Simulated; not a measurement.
Runs of the program on PdPt. The structure is trigonal, space group R-3m (No. 166). Conventional cell: a = 2.767 Å, b = 2.767 Å, c = 13.681 Å, α = 90.00°, β = 90.00°, γ = 120.00°. Pt (site symmetry -3m) is surrounded by 6 Pt at 2.77 Å and 6 Pd at 2.78 Å. Pd (site symmetry -3m) is surrounded by 6 Pd at 2.77 Å and 6 Pt at 2.78 Å. The cell comes from a database or a generator and needn't be the stable form of this composition.

```tsv
task	level	cell	cutoff (eV)	points for each segment of the path	gap on the mesh (eV)	pressure (GPa)
band structure	HSEsol	as given	420	4	none	-9.9
relaxation of cell and atoms	HSEsol	relaxed	420	-	none	0.0
single point	r2SCAN0	as given	500	-	none	-6.5
single point	r2SCANh	as given	500	-	none	(a)
```

Alike in all rows: potentials or basis built-in PAW; no spin polarisation; k mesh 6 × 6 × 6; smearing fermi-dirac 0.05 eV; the mesh is coarse, so values aren't converged.

Estimate the missing entries.

(a) -3.7.

Caveats: all runs use coarse meshes; the PAW data sets come from PBE, with cores solved anew for the run's functional, which leaves a small shift of forces and pressure; the thresholds are loose for stress (some runs); spin-orbit coupling is left out, which moves the levels of the heavy elements (some runs); the plane-wave basis is chosen anew once the cell has moved, so the energies of steps on either side of that aren't comparable (some runs).

A k mesh can miss the band edges, and the runs leave out spin-orbit coupling on Pd, Pt.

A gap of «none» marks a metal or a gap under the smearing width.

Wall times with 2 atoms in the input: r2SCANh single point, 33 s; r2SCAN0 single point, 49 s; HSEsol cell relaxation, 3.1 min; HSEsol band structure, 3.4 min. They ran on 2 threads of Arm Neoverse V1. Launch command: `dft run input.yaml --threads 2 --pin off --max-ram 5632MiB --backend cpu --events-out ev --progress --plain --runs-dir out`. Each time covers all that its run computed. The hosts were shared, so the times are rough. The program was a development build.
